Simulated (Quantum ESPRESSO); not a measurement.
# MnAu (P4/mmm) in Quantum ESPRESSO: settings compared

One crystal, MnAu, is run at these levels: PBEsol, PBE; tasks: phonons.

Everything below comes from runs of Quantum ESPRESSO 7.5. Logs are shortened: lines on timing, memory, paths and dates and some standing lists are left out, and cuts for length are marked.

## Step 1: The crystal as given

The structure is tetragonal, space group P4/mmm (No. 123). Conventional cell: a = 3.189 Å, b = 3.189 Å, c = 3.310 Å, α = 90.00°, β = 90.00°, γ = 90.00°. Au (site symmetry 4/mmm) has 8 Mn at 2.80 Å and 4 Au at 3.19 Å as nearest neighbours. Mn (site symmetry 4/mmm) has 8 Au at 2.80 Å and 4 Mn at 3.19 Å as nearest neighbours.

The cell comes from a database or a generator and needn't be the stable form of this composition.

## Step 2: Phonons, PBEsol, collinear spin, ferromagnetic start

Input file pw.in:

```
&CONTROL
  calculation = 'scf'
  prefix = 'pwscf'
  outdir = './tmp'
  pseudo_dir = './pseudo'
  tprnfor = .true.
  tstress = .true.
  disk_io = 'low'
/
&SYSTEM
  ibrav = 0
  celldm(1) = 8
  nat = 2
  ntyp = 2
  ecutwfc = 45
  ecutrho = 360
  nbnd = 23
  occupations = 'smearing'
  smearing = 'mv'
  degauss = 0.00999582
  nspin = 2
  starting_magnetization(1) = 0
  starting_magnetization(2) = 0.2667
/
&ELECTRONS
  conv_thr = 4d-10
  electron_maxstep = 120
  mixing_beta = 0.3
/
ATOMIC_SPECIES
Au   196.9666 au_pbesol_v1.uspp.F.UPF
Mn    54.9380 mn_pbesol_v1.5.uspp.F.UPF
CELL_PARAMETERS alat
  0.7532271170934   0.0000000000000   0.0000000000000
  0.0000000000000   0.7532271170934   0.0000000000000
  0.0000000000000   0.0000000000000   0.7818418225040
ATOMIC_POSITIONS crystal
Au     0.0000000000    0.0000000000    0.0000000000
Mn     0.5000000000    0.5000000000    0.5000000000
K_POINTS automatic
7 7 7 0 0 0
```

Input file relax.in:

```
&CONTROL
  calculation = 'vc-relax'
  prefix = 'pwscf'
  outdir = './tmp'
  pseudo_dir = './pseudo'
  tprnfor = .true.
  tstress = .true.
  disk_io = 'low'
  nstep = 40
  forc_conv_thr = 0.0001
  etot_conv_thr = 1d-06
/
&SYSTEM
  ibrav = 0
  celldm(1) = 8
  nat = 2
  ntyp = 2
  ecutwfc = 45
  ecutrho = 360
  nbnd = 23
  occupations = 'smearing'
  smearing = 'mv'
  degauss = 0.00999582
  nspin = 2
  starting_magnetization(1) = 0
  starting_magnetization(2) = 0.2667
/
&ELECTRONS
  conv_thr = 4d-10
  electron_maxstep = 120
  mixing_beta = 0.3
/
&IONS
  ion_dynamics = 'bfgs'
/
&CELL
  cell_dynamics = 'bfgs'
  press = 0
  press_conv_thr = 0.2
/
ATOMIC_SPECIES
Au   196.9666 au_pbesol_v1.uspp.F.UPF
Mn    54.9380 mn_pbesol_v1.5.uspp.F.UPF
CELL_PARAMETERS alat
  0.7532271170934   0.0000000000000   0.0000000000000
  0.0000000000000   0.7532271170934   0.0000000000000
  0.0000000000000   0.0000000000000   0.7818418225040
ATOMIC_POSITIONS crystal
Au     0.0000000000    0.0000000000    0.0000000000
Mn     0.5000000000    0.5000000000    0.5000000000
K_POINTS automatic
7 7 7 0 0 0
```

Input file scf2.in:

```
&CONTROL
  calculation = 'scf'
  prefix = 'pwscf'
  outdir = './tmp'
  pseudo_dir = './pseudo'
  tprnfor = .true.
  tstress = .true.
  disk_io = 'low'
/
&SYSTEM
  ibrav = 0
  celldm(1) = 8
  nat = 2
  ntyp = 2
  ecutwfc = 45
  ecutrho = 360
  nbnd = 23
  occupations = 'smearing'
  smearing = 'mv'
  degauss = 0.00999582
  nspin = 2
  starting_magnetization(1) = 0
  starting_magnetization(2) = 0.2667
/
&ELECTRONS
  conv_thr = 1d-13
  electron_maxstep = 120
  mixing_beta = 0.3
  startingpot = 'file'
  startingwfc = 'file'
/
ATOMIC_SPECIES
Au   196.9666 au_pbesol_v1.uspp.F.UPF
Mn    54.9380 mn_pbesol_v1.5.uspp.F.UPF
CELL_PARAMETERS alat
  0.7470864748699   0.0000000000000   0.0000000000000
  0.0000000000000   0.7470864748699   0.0000000000000
  0.0000000000000   0.0000000000000   0.7472750218688
ATOMIC_POSITIONS crystal
Au     0.0000000000    0.0000000000    0.0000000000
Mn     0.5000000000    0.5000000000    0.5000000000
K_POINTS automatic
7 7 7 0 0 0
```

Input file ph.in:

```
phonons of MnAu
&INPUTPH
  prefix = 'pwscf'
  outdir = './tmp'
  tr2_ph = 1d-18
  fildyn = 'dyn'
  niter_ph = 90
  alpha_mix(1) = 0.4
/
0.0000000000 0.0000000000 0.0000000000
```

Input file dynmat.in:

```
&INPUT
  fildyn = 'dyn'
  asr = 'crystal'
  filout = 'dynmat.disp'
  fileig = 'dynmat.eig'
/
```

Potentials or basis: GBRV 1.5 PBEsol.

Run with:

```console
$ OMP_NUM_THREADS=1 pw.x -in pw.in > pw.out
$ OMP_NUM_THREADS=1 pw.x -in relax.in > relax.out
$ OMP_NUM_THREADS=1 pw.x -in scf2.in > scf2.out
$ OMP_NUM_THREADS=1 ph.x -in ph.in > ph.out
$ OMP_NUM_THREADS=1 dynmat.x -in dynmat.in > dynmat.out
```

pw.out:

```text
This program is part of the open-source Quantum ESPRESSO suite
     for quantum simulation of materials; please cite
[... 9 lines left out ...]
     --------------------
     sticks:   dense  smooth     PW     G-vecs:    dense   smooth      PW
     Sum        1041     517    161                26173     9295    1607

     Using Slab Decomposition

     bravais-lattice index     =            0
     lattice parameter (alat)  =       8.0000  a.u.
     unit-cell volume          =     227.1124 (a.u.)^3
     number of atoms/cell      =            2
     number of atomic types    =            2
     number of electrons       =        26.00
     number of Kohn-Sham states=           23
     kinetic-energy cutoff     =      45.0000  Ry
     charge density cutoff     =     360.0000  Ry
     scf convergence threshold =      4.0E-10
     mixing beta               =       0.3000
     number of iterations used =            8  plain     mixing
     Exchange-correlation= SLA  PW   PSX  PSC
                           (   1   4  10   8   0   0   0)

     celldm(1)=   8.000000  celldm(2)=   0.000000  celldm(3)=   0.000000
     celldm(4)=   0.000000  celldm(5)=   0.000000  celldm(6)=   0.000000

     crystal axes: (cart. coord. in units of alat)
               a(1) = (   0.753227   0.000000   0.000000 )
               a(2) = (   0.000000   0.753227   0.000000 )
               a(3) = (   0.000000   0.000000   0.781842 )

     reciprocal axes: (cart. coord. in units 2 pi/alat)
               b(1) = (  1.327621  0.000000  0.000000 )
               b(2) = (  0.000000  1.327621  0.000000 )
               b(3) = (  0.000000  0.000000  1.279031 )

     PseudoPot. # 1 for Au read from file:
     au_pbesol_v1.uspp.F.UPF
     Pseudo is Ultrasoft + core correction, Zval = 11.0
     Generated by new atomic code, or converted to UPF format
     Using radial grid of  985 points,  7 beta functions with:
                l(1) =   0
                l(2) =   0
                l(3) =   1
                l(4) =   1
                l(5) =   2
                l(6) =   2
                l(7) =   3
     Q(r) pseudized with  6 coefficients,  rinner =    1.900   1.900   1.900
                                                       1.900   1.900   1.900
                                                       1.900

     PseudoPot. # 2 for Mn read from file:
     mn_pbesol_v1.5.uspp.F.UPF
     Pseudo is Ultrasoft + core correction, Zval = 15.0
     Generated by new atomic code, or converted to UPF format
     Using radial grid of  859 points,  6 beta functions with:
                l(1) =   0
                l(2) =   0
                l(3) =   1
                l(4) =   1
                l(5) =   2
                l(6) =   2
     Q(r) pseudized with  8 coefficients,  rinner =    0.950   0.950   0.950
                                                       0.950   0.950

     atomic species   valence    mass     pseudopotential
     Au               11.00   196.96660     Au( 1.00)
     Mn               15.00    54.93800     Mn( 1.00)

     Starting magnetic structure
     atomic species   magnetization
     Au              0.000
     Mn              0.267

     16 Sym. Ops., with inversion, found

   Cartesian axes

     site n.     atom                  positions (alat units)
         1        Au     tau(   1) = (   0.0000000   0.0000000   0.0000000  )
         2        Mn     tau(   2) = (   0.3766136   0.3766136   0.3909209  )

     number of k points=    40  Marzari-Vanderbilt smearing, width (Ry)=  0.0100
                       cart. coord. in units 2pi/alat
        k(    1) = (   0.0000000   0.0000000   0.0000000), wk =   0.0029155
        k(    2) = (   0.0000000   0.0000000   0.1827187), wk =   0.0058309
        k(    3) = (   0.0000000   0.0000000   0.3654375), wk =   0.0058309
        k(    4) = (   0.0000000   0.0000000   0.5481562), wk =   0.0058309
        k(    5) = (   0.0000000   0.1896601   0.0000000), wk =   0.0116618
        k(    6) = (   0.0000000   0.1896601   0.1827187), wk =   0.0233236
[... 32 lines left out ...]
        k(   39) = (   0.5689803   0.5689803   0.3654375), wk =   0.0233236
        k(   40) = (   0.5689803   0.5689803   0.5481562), wk =   0.0233236

     Dense  grid:    26173 G-vectors     FFT dimensions: (  40,  40,  40)

     Smooth grid:     9295 G-vectors     FFT dimensions: (  25,  25,  27)

     Check: negative core charge=   -0.000009
     Generating pointlists ...
     new r_m :   0.2725 (alat units)  2.1802 (a.u.) for type    1
     new r_m :   0.2725 (alat units)  2.1802 (a.u.) for type    2

     Initial potential from superposition of free atoms

     starting charge      25.4998, renormalised to      26.0000
     Starting wfcs are   22 randomized atomic wfcs +    1 random wfcs

     Self-consistent Calculation

     iteration #  1     ecut=    45.00 Ry     beta= 0.30
     Davidson diagonalization with overlap
     ethr =  1.00E-02,  avg # of iterations =  4.6

     total energy              =    -325.71674579 Ry
     estimated scf accuracy    <       0.62305035 Ry

     total magnetization       =     4.06 Bohr mag/cell
     absolute magnetization    =     4.09 Bohr mag/cell

     iteration #  2     ecut=    45.00 Ry     beta= 0.30
     Davidson diagonalization with overlap
     ethr =  2.40E-03,  avg # of iterations =  1.7

     total energy              =    -325.80539200 Ry
     estimated scf accuracy    <       0.02499999 Ry

     total magnetization       =     4.22 Bohr mag/cell
     absolute magnetization    =     4.27 Bohr mag/cell
[... 23 lines left out ...]
     iteration #  5     ecut=    45.00 Ry     beta= 0.30
     Davidson diagonalization with overlap
     ethr =  1.36E-05,  avg # of iterations =  1.3

     negative rho (up, down):  0.000E+00 2.285E-04

     total energy              =    -325.81477679 Ry
     estimated scf accuracy    <       0.00035010 Ry

     total magnetization       =     4.30 Bohr mag/cell
     absolute magnetization    =     4.38 Bohr mag/cell

     iteration #  6     ecut=    45.00 Ry     beta= 0.30
     Davidson diagonalization with overlap
     c_bands:  1 eigenvalues not converged
     ethr =  1.35E-06,  avg # of iterations =  5.5

     negative rho (up, down):  0.000E+00 2.291E-04

     total energy              =    -325.81488850 Ry
     estimated scf accuracy    <       0.00007815 Ry

     total magnetization       =     4.31 Bohr mag/cell
     absolute magnetization    =     4.40 Bohr mag/cell

     iteration #  7     ecut=    45.00 Ry     beta= 0.30
     Davidson diagonalization with overlap
     ethr =  3.01E-07,  avg # of iterations =  1.8

     negative rho (up, down):  0.000E+00 2.281E-04

     total energy              =    -325.81490651 Ry
     estimated scf accuracy    <       0.00000526 Ry
[... 46 lines left out ...]
     total energy              =    -325.81490733 Ry
     estimated scf accuracy    <          6.7E-10 Ry

     total magnetization       =     4.31 Bohr mag/cell
     absolute magnetization    =     4.41 Bohr mag/cell

     iteration # 12     ecut=    45.00 Ry     beta= 0.30
     Davidson diagonalization with overlap
     ethr =  2.57E-12,  avg # of iterations =  1.5

     negative rho (up, down):  0.000E+00 2.278E-04

     Magnetic moment per site  (integrated on atomic sphere of radius R)
     atom   1 (R=0.273)  charge=  9.1507  magn=  0.1198
     atom   2 (R=0.273)  charge= 13.5852  magn=  4.0576

     End of self-consistent calculation

 ------ SPIN UP ------------

          k = 0.0000 0.0000 0.0000 (  1181 PWs)   bands (ev):

   -67.1061 -35.9483 -35.9441 -35.9441   5.0712   8.0741   8.0877   9.8955
     9.8955  10.0871  11.7021  11.8750  12.5988  12.6456  12.6456  19.5520
    20.6359  20.6359  25.1990  27.1589  27.5254  31.3266  31.9613

          k = 0.0000 0.0000 0.1827 (  1169 PWs)   bands (ev):

   -67.1059 -35.9515 -35.9439 -35.9439   5.3979   8.2000   8.2350   9.8769
     9.8769  10.1650  11.5603  11.9015  12.3973  12.3973  12.5030  17.7338
    21.3033  21.3033  26.4234  27.2865  28.1256  31.1211  31.9492

          k = 0.0000 0.0000 0.3654 (  1149 PWs)   bands (ev):

   -67.1055 -35.9586 -35.9435 -35.9435   6.2920   8.4950   8.6359   9.8405
     9.8405  10.3677  11.1980  11.9084  11.9084  11.9392  12.2599  14.9424
    23.0274  23.0274  26.6163  26.7938  30.4116  30.7118  30.7119
[... 211 lines left out ...]
          k = 0.5690 0.5690 0.3654 (  1143 PWs)   bands (ev):

   -67.1023 -35.9656 -35.9656 -35.9544   8.1948   8.7414   8.7421   9.2701
    10.6488  10.7371  11.5754  11.6005  12.0942  12.2517  15.3540  17.0282
    17.8614  20.1059  21.3209  23.1166  23.8754  25.4216  34.5585

          k = 0.5690 0.5690 0.5482 (  1138 PWs)   bands (ev):

   -67.1020 -35.9653 -35.9653 -35.9600   8.4586   8.5830   8.6124  10.3267
    10.4222  10.4484  11.3332  11.4855  12.1734  12.2439  16.4745  18.5271
    19.0810  19.1660  20.0494  21.6650  21.9447  23.3010  34.5594

 ------ SPIN DOWN ----------

          k = 0.0000 0.0000 0.0000 (  1181 PWs)   bands (ev):

   -62.5859 -31.5248 -31.5231 -31.5231   5.5050   8.4454   8.4643  10.3188
    10.3188  10.4763  15.0519  15.2111  16.1629  16.1629  16.1654  20.1402
    21.2320  21.2320  26.4604  28.3129  28.7684  31.5396  32.1767

          k = 0.0000 0.0000 0.1827 (  1169 PWs)   bands (ev):

   -62.5857 -31.5289 -31.5228 -31.5228   5.8269   8.5215   8.6278  10.2417
    10.2417  10.5143  14.9147  15.1475  15.8675  15.8675  16.1008  18.5863
    22.0006  22.0006  27.6085  28.5877  29.1502  31.2996  32.2862

          k = 0.0000 0.0000 0.3654 (  1149 PWs)   bands (ev):

   -62.5852 -31.5381 -31.5223 -31.5223   6.6793   8.7043   9.0978  10.0725
    10.0725  10.6024  14.3153  14.5948  15.3644  15.3644  15.9528  16.7982
    23.8617  23.8617  27.6356  28.2000  30.9746  31.0662  31.5246
[... 211 lines left out ...]
          k = 0.5690 0.5690 0.3654 (  1143 PWs)   bands (ev):

   -62.5814 -31.5497 -31.5497 -31.5325   8.4961   9.0245   9.0424   9.9128
    11.1061  12.2299  13.6744  13.8493  16.0065  16.3818  17.5678  18.5819
    18.8770  21.4597  22.2736  24.1264  24.7335  26.2455  34.6859

          k = 0.5690 0.5690 0.5482 (  1138 PWs)   bands (ev):

   -62.5810 -31.5493 -31.5493 -31.5396   8.6848   8.7849   8.8213  10.9863
    11.1189  12.5264  13.3987  13.4959  16.3303  16.4049  17.7250  19.4001
    20.4450  20.5204  21.5774  22.6740  22.9325  24.2608  34.6865

     the Fermi energy is    14.2311 ev

!    total energy              =    -325.81490733 Ry
     estimated scf accuracy    <          1.6E-11 Ry
     smearing contrib. (-TS)   =       0.00019133 Ry
     internal energy E=F+TS    =    -325.81509866 Ry

     The total energy is F=E-TS. E is the sum of the following terms:
     one-electron contribution =    -104.94328694 Ry
     hartree contribution      =      71.71069565 Ry
     xc contribution           =     -88.31080918 Ry
     ewald contribution        =    -204.27169818 Ry

     total magnetization       =     4.31 Bohr mag/cell
     absolute magnetization    =     4.41 Bohr mag/cell

     convergence has been achieved in  12 iterations

     negative rho (up, down):  0.000E+00 2.278E-04

     Forces acting on atoms (cartesian axes, Ry/au):

     atom    1 type  1   force =     0.00000000    0.00000000    0.00000000
     atom    2 type  2   force =     0.00000000    0.00000000    0.00000000

     Total force =     0.000000     Total SCF correction =     0.000000

     Computing stress (Cartesian axis) and pressure

     negative rho (up, down):  0.000E+00 2.278E-04
          total   stress  (Ry/bohr**3)                   (kbar)     P=      -71.95
  -0.00042149   0.00000000   0.00000000          -62.00        0.00        0.00
   0.00000000  -0.00042149   0.00000000            0.00      -62.00        0.00
   0.00000000   0.00000000  -0.00062426            0.00        0.00      -91.83

=------------------------------------------------------------------------------=
   JOB DONE.
=------------------------------------------------------------------------------=
```

It took 13 min on 1 thread of Arm Neoverse V2, shared host; peak memory 0.24 GiB.

What came out:

```yaml
Free_energy: -4432.9916 eV
Relaxed_volume: 15.82 Å³/atom
Relaxed_cell: a = 3.163 Å, b = 3.163 Å, c = 3.164 Å, α = 90.00°, β = 90.00°, γ = 90.00°
Space_group_after_relaxing_to_0.05_Å: Pm-3m (No. 221)
Pressure_after_relaxing: 0.0 GPa
Band_gap_on_the_k_mesh: none (metal or under the smearing width)
Net_moment: 4.26 μB per cell
Absolute_moment: 4.33 μB per cell
Site_moments: Au +0.14; Mn +3.96 μB
Valence_electrons_inside_the_program's_atomic_spheres: Au 9.15; Mn 13.59
Highest_phonon_frequency_at_Γ: 181 cm⁻¹
```

Step by step:
| step | energy change (eV) | largest force (eV/Å) | pressure (GPa) | volume (Å³) |
| --- | --- | --- | --- | --- |
| 1 | 0.0000 | 0.0000 | -7.19 | 33.65 |
| 2 | -0.0420 | 0.0000 | -3.21 | 32.43 |
| 3 | -0.0527 | 0.0000 | 0.63 | 31.46 |
| 4 | -0.0536 | 0.0000 | 0.30 | 31.55 |
| 5 | -0.0547 | 0.0000 | 0.08 | 31.61 |
| 6 | -0.0558 | 0.0000 | -0.05 | 31.65 |
| 7 | -0.0563 | 0.0000 | -0.12 | 31.67 |
| 8 | -0.0563 | 0.0000 | -0.04 | 31.65 |
| 9 | -0.0563 | 0.0000 | 0.00 | 31.64 |

Final structure:
```cif
data_structure
_symmetry_space_group_name_H-M 'P 1'
_symmetry_Int_Tables_number 1
_cell_length_a 3.1627
_cell_length_b 3.1627
_cell_length_c 3.1635
_cell_angle_alpha 90.000
_cell_angle_beta 90.000
_cell_angle_gamma 90.000
_cell_volume 31.64
loop_
_atom_site_label
_atom_site_type_symbol
_atom_site_fract_x
_atom_site_fract_y
_atom_site_fract_z
_atom_site_occupancy
Au1 Au 0.00000 0.00000 0.00000 1
Mn1 Mn 0.50000 0.50000 0.50000 1
```

Phonon frequencies in cm⁻¹ (negative: imaginary):
```csv
q point,frequencies
"(0.000, 0.000, 0.000)",-8 -8 -8 181 181 181
```

Caveat: the mesh is thin for the phonons of a metal; the cell relaxed to another space group than the one typed.

(Part 1 of 2 ends here.)
